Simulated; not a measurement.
**Band structure of YZn**

```yaml
crystal:
  lattice:
    - [3.56237, 0.00000, 0.00000]
    - [0.00000, 3.56237, 0.00000]
    - [0.00000, 0.00000, 3.56237]
  atoms:
    - { symbol: Y, position: [0.00000, 0.00000, 0.00000] }
    - { symbol: Zn, position: [0.50000, 0.50000, 0.50000] }
```

Atoms are numbered in the order listed.

Structure from Materials Project entry mp-2516 (possibly hypothetical), not relaxed further.

Spin polarisation is left out, and whether a magnetic state lies lower isn't shown here.

Theory: DFT, PBEsol, all-electron LAPW, scalar-relativistic.

The runs use a Γ-centred 10×10×10 k mesh, Fermi–Dirac smearing of 0.05 eV, basis error target 0.5 meV/atom, no spin polarisation.

Points in fractions of the reciprocal vectors of this cell: Γ (0, 0, 0), X (0, 0.5, 0), M (0.5, 0.5, 0), R (0.5, 0.5, 0.5). The path joins them by straight lines in the order Γ–X–M–Γ–R–X–R–M; legs that retrace an earlier one aren't tabulated. Energies are in eV from the Fermi level.

Task: Metal or insulator at this level of theory?

Result: No gap opens: metallic or semimetallic.

Task: Tabulate bands 22 to 27, counted from the lowest band of the run, along the path.

Result: 
```csv
k (1/Å),point,band 22,band 23,band 24,band 25,band 26,band 27
0.00,Γ,-6.82,-0.04,-0.04,4.30,4.30,4.30
0.13,,-6.82,-0.05,-0.02,3.74,3.74,4.30
0.25,,-6.74,-0.15,0.03,3.09,3.09,3.96
0.38,,-6.37,-0.50,0.11,2.52,2.52,3.76
0.50,,-5.88,-1.14,0.21,2.05,2.05,4.01
0.63,,-5.28,-1.95,0.30,1.71,1.71,4.40
0.76,,-4.60,-2.80,0.37,1.49,1.49,4.41
0.88,X,-4.07,-3.38,0.40,1.42,1.42,4.42
1.01,,-4.07,-3.29,0.46,1.32,1.47,4.30
1.13,,-4.07,-3.00,0.62,1.06,1.63,4.01
1.26,,-4.06,-2.56,0.72,0.83,1.86,3.66
1.39,,-4.03,-2.00,0.38,0.98,2.16,3.32
1.51,,-4.00,-1.36,0.09,0.92,2.47,3.05
1.64,,-3.97,-0.68,-0.10,0.59,2.72,2.87
1.76,M,-3.96,-0.16,-0.16,0.17,2.82,2.82
1.94,,-4.00,-0.86,-0.15,0.80,2.69,2.87
2.12,,-4.29,-1.27,-0.11,1.22,2.44,3.04
2.30,,-4.96,-1.01,-0.07,1.31,2.32,3.30
2.48,,-5.76,-0.39,-0.05,1.40,2.44,3.62
2.65,,-6.43,-0.04,-0.04,2.07,2.84,3.95
2.83,,-6.82,-0.04,-0.02,3.28,3.53,4.20
3.01,Γ,-6.82,-0.04,-0.04,4.30,4.30,4.30
3.23,,-6.78,-0.02,-0.02,2.93,3.66,3.66
3.45,,-6.16,0.03,0.03,1.61,2.80,2.80
3.67,,-5.26,-0.03,-0.03,0.96,2.18,2.18
3.88,,-4.33,-0.53,-0.53,1.15,2.31,2.31
4.10,,-3.47,-1.20,-1.20,1.79,3.08,3.08
4.32,,-2.59,-1.71,-1.71,0.58,4.18,4.18
4.54,R,-1.89,-1.89,-1.89,-0.47,5.20,5.20
4.72,,-2.41,-1.77,-1.77,0.30,4.23,4.28
4.89,,-3.10,-1.52,-1.41,1.68,3.05,3.14
5.07,,-3.59,-1.49,-0.87,2.20,2.40,2.97
5.25,,-3.89,-1.98,-0.18,1.44,2.66,2.68
5.43,,-4.03,-2.67,0.55,0.87,2.04,3.48
5.61,,-4.07,-3.19,0.52,1.17,1.59,4.17
5.79,X,-4.07,-3.38,0.40,1.42,1.42,4.42
7.03,R,-1.89,-1.89,-1.89,-0.47,5.20,5.20
7.16,,-2.20,-1.83,-1.83,-0.04,4.30,5.08
7.28,,-2.71,-1.65,-1.65,0.84,3.18,4.76
7.41,,-3.17,-1.36,-1.36,1.90,2.15,4.32
7.54,,-3.52,-1.00,-1.00,1.31,3.06,3.83
7.66,,-3.77,-0.62,-0.62,0.68,3.35,3.35
7.79,,-3.91,-0.30,-0.30,0.30,2.97,2.97
7.91,M,-3.96,-0.16,-0.16,0.17,2.82,2.82
```

Time and hardware: the run behind this (2 atoms in its input) needed 42 s (wall time) on one thread of Arm Neoverse N1, with a peak memory of 0.36 GiB. Command: `dft run input.yaml --threads 1 --pin off --max-ram 2048MiB --backend cpu --events-out ev --progress --plain --runs-dir out`. The host was shared, so the time is rough. The program was a development build.
